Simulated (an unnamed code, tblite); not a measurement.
## A script for FeSe2 (GFN1-xTB)

These are simulated results from tblite 0.8.0, not measurements. The cell began as a database structure and was relaxed with r2SCAN in plane waves (unnamed code). All runs are without spin polarisation, and a magnetic state may lie lower.

It is orthorhombic, Pnnm (No. 58); a = 4.783 Å, b = 5.759 Å, c = 3.583 Å in the conventional setting, 16.45 Å³ an atom. Fe has 6 Se at 2.36–2.38 Å; Se has 3 Fe at 2.36–2.38 Å and 1 Se at 2.53 Å.

tblite solves periodic systems at the zone centre alone, so the script builds a cluster of 2×2×3 conventional cells (72 atoms), which folds in a coarse mesh of k points.

run.py reads:

```python
import json
from ase import Atoms
from ase.build import make_supercell
from ase.units import Bohr, GPa, Hartree
from tblite.interface import Calculator

atoms = Atoms(['Fe', 'Fe', 'Se', 'Se', 'Se', 'Se'],
              cell=[[4.78256029, 0.0, 0.0], [0.0, 5.75934782, 0.0], [0.0, 0.0, 3.58294112]],
              scaled_positions=[[0.0, 0.0, 0.0], [0.5, 0.5, 0.5], [0.213399765, 0.369734943, 0.0], [0.786600235, 0.630265057, 0.0], [0.713399765, 0.130265057, 0.5], [0.286600235, 0.869734943, 0.5]],
              pbc=True)
cluster = make_supercell(atoms, [[2, 0, 0], [0, 2, 0], [0, 0, 3]])
calc = Calculator('GFN1-xTB', cluster.numbers, cluster.positions / Bohr, lattice=cluster.cell[:] / Bohr, periodic=cluster.pbc)
calc.set('temperature', 0.02 / Hartree)
calc.set('max-iter', 150)
res = calc.singlepoint()
levels = res.get('orbital-energies') * Hartree
nv = round(res.get('orbital-occupations').sum() / 2)
cells = len(cluster) // len(atoms)
out = {'energy_per_cell': res.get('energy') * Hartree / cells, 'homo': levels[nv - 1], 'lumo': levels[nv],
       'stress': (-res.get('virial') * Hartree / cluster.get_volume() / GPa).tolist(), 'charges': res.get('charges')[:len(atoms)].tolist(), 'electrons': 2 * nv / cells}
json.dump(out, open('results.json', 'w'))
for key, value in out.items():
    print(key, value)
```

Command: `python run.py`.

The log:

```
------------------------------------------------------------
  cycle        total energy    energy error   density error
------------------------------------------------------------
      1     -229.3026877303  -2.2888038E+02   9.2921083E-01
      2     -1.236059380310   2.2806663E+02   1.6127312E+00
      3     -107.4335311583  -1.0619747E+02   1.5395693E+00
      4     -198.7812815280  -9.1347750E+01   8.1123898E-01
      5     -234.3282579870  -3.5546976E+01   2.1295663E-01
      6     -236.3466579755  -2.0184000E+00   1.3868074E-01
      7     -236.3712270988  -2.4569123E-02   1.3682940E-01
      8     -236.0480193359   3.2320776E-01   1.2992125E-01
      9     -235.9501069589   9.7912377E-02   1.3073779E-01
     10     -235.8314396887   1.1866727E-01   1.3007544E-01
     11     -236.1480715064  -3.1663182E-01   1.1368671E-01
     12     -236.2668708472  -1.1879934E-01   1.0233437E-01
     13     -236.4076384009  -1.4076755E-01   8.9847368E-02
     14     -236.4945414704  -8.6903070E-02   7.8396622E-02
     15     -236.7232985847  -2.2875711E-01   4.0756309E-02
     16     -236.7395500010  -1.6251416E-02   3.6521094E-02
     17     -236.7778317342  -3.8281733E-02   2.4359835E-02
     18     -236.7846634072  -6.8316730E-03   2.1300899E-02
     19     -236.8024454883  -1.7782081E-02   1.0773760E-02
     20     -236.8036523785  -1.2068903E-03   9.4205810E-03
     21     -236.8073340605  -3.6816820E-03   4.4770187E-03
     22     -236.8078411034  -5.0704290E-04   3.3965769E-03
     23     -236.8081231634  -2.8205996E-04   2.0687367E-03
     24     -236.8084717517  -3.4858828E-04   5.6508537E-04
     25     -236.8084056741   6.6077574E-05   9.3197194E-04
     26     -236.8084878952  -8.2221125E-05   2.2580940E-04
     27     -236.8084812415   6.6536856E-06   3.5238169E-04
     28     -236.8084930475  -1.1806007E-05   8.3405630E-05
     29     -236.8084933432  -2.9567136E-07   6.2825106E-05
     30     -236.8084936157  -2.7245804E-07   3.0667696E-05
     31     -236.8084936245  -8.8598142E-09   2.9544582E-05
     32     -236.8084936699  -4.5356529E-08   2.0373501E-05
     33     -236.8084936763  -6.4574408E-09   1.8826672E-05
------------------------------------------------------------

energy_per_cell -536.9906112729542
homo -8.602855926240942
lumo -8.308609313178263
stress [[-8.867898023934073, 6.149721819986915e-06, 2.2357437371512965e-08], [6.149721820213621e-06, -6.786218070804931, 4.251980085604991e-08], [2.2357437550736743e-08, 4.251980090596939e-08, -4.862335224207888]]
charges [-0.13237620890964363, -0.13216586958950438, 0.0660922731889329, 0.06608865994724875, 0.06609103975112095, 0.066084061889119]
electrons 40.0
```

The cycle table is in hartree for the whole cluster, and the lines after it are in eV (the energy for one cell). The printed stress is in GPa and positive in compression, and the pressure is its mean diagonal.

GFN1-xTB gives a gap of 0.29 eV. On the same cell, plane-wave PBE (unnamed code, 6×4×8 k points and the special points) gives a gap of 0.34 eV and r2SCAN a gap of 0.79 eV; on shared hosts these took about 19 and 50 core-seconds on the 6-atom cell. Semilocal gaps usually lie below measured ones. xTB was fitted to molecules, so gaps, charges and pressures of solids can be far off, and the gap also depends on the size of the cluster.

The same script was run on cells scaled at fixed shape and fractional coordinates:

```json
{"volume (Å³/atom)": "14.47", "energy (meV/atom)": "-12.4", "pressure (GPa, positive in compression)": "6.46", "gap (eV)": "0.45"}
{"volume (Å³/atom)": "15.46", "energy (meV/atom)": "-26.4", "pressure (GPa, positive in compression)": "-1.41", "gap (eV)": "0.36"}
{"volume (Å³/atom)": "16.45", "energy (meV/atom)": "0.0", "pressure (GPa, positive in compression)": "-6.84", "gap (eV)": "0.29"}
{"volume (Å³/atom)": "17.44", "energy (meV/atom)": "54.7", "pressure (GPa, positive in compression)": "-10.69", "gap (eV)": "0.24"}
{"volume (Å³/atom)": "18.42", "energy (meV/atom)": "129.6", "pressure (GPa, positive in compression)": "-13.49", "gap (eV)": "0.20"}
```

A Birch-Murnaghan fit puts the minimum at 15.26 Å³/atom, 7.2 % below the given cell, with a bulk modulus of 107 GPa at fixed shape.

xTB was fitted mostly to molecules, and a small cluster samples few k points, so gaps, pressures and kinks along a curve can be far from a solid's.

The runs are scalar-relativistic, without spin-orbit coupling.
